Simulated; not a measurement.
LaSb:

```
La Sb
1.0
     0.00000    3.24500    3.24500
     3.24500    0.00000    3.24500
     3.24500    3.24500    0.00000
La Sb
1 1
Cartesian
  0.0000 0.0000 0.0000
  3.2450 3.2450 3.2450
```

Base run:

* Program: an electronic-structure code
* Functional: PBEsol
* Potentials or basis: all-electron PAW datasets made for the crystal
* Cutoff: 260 eV (chosen from the basis error)
* k mesh: 6 × 6 × 6
* Occupations: fermi-dirac, width 0.05 eV
* Spin: no spin polarisation

Its results: band gap on the k mesh none (metal or under the smearing width); pressure -0.9 GPa.

Problem. The run is repeated on the same cell with these changes: functional from PBEsol to HSE06; cutoff from 260 eV (chosen from the basis error) to 290 eV (chosen from the basis error). What comes out?

Solution. Band gap on the k mesh none (metal or under the smearing width); pressure 1.2 GPa.

Caveats: the k mesh is thin for a metal, which can move the energy by tens of meV per atom; the program warned that the printed levels may be off, so bands, gaps and densities of states are rough (some runs).

Wall times with 2 atoms in the input: PBEsol single point, 5.5 s; HSE06 single point, 6.1 min. They ran on 2 threads of AMD EPYC 7R43 (Zen 3). This isn't a like-for-like benchmark. The hosts were shared, so the times are rough. The program was a development build.
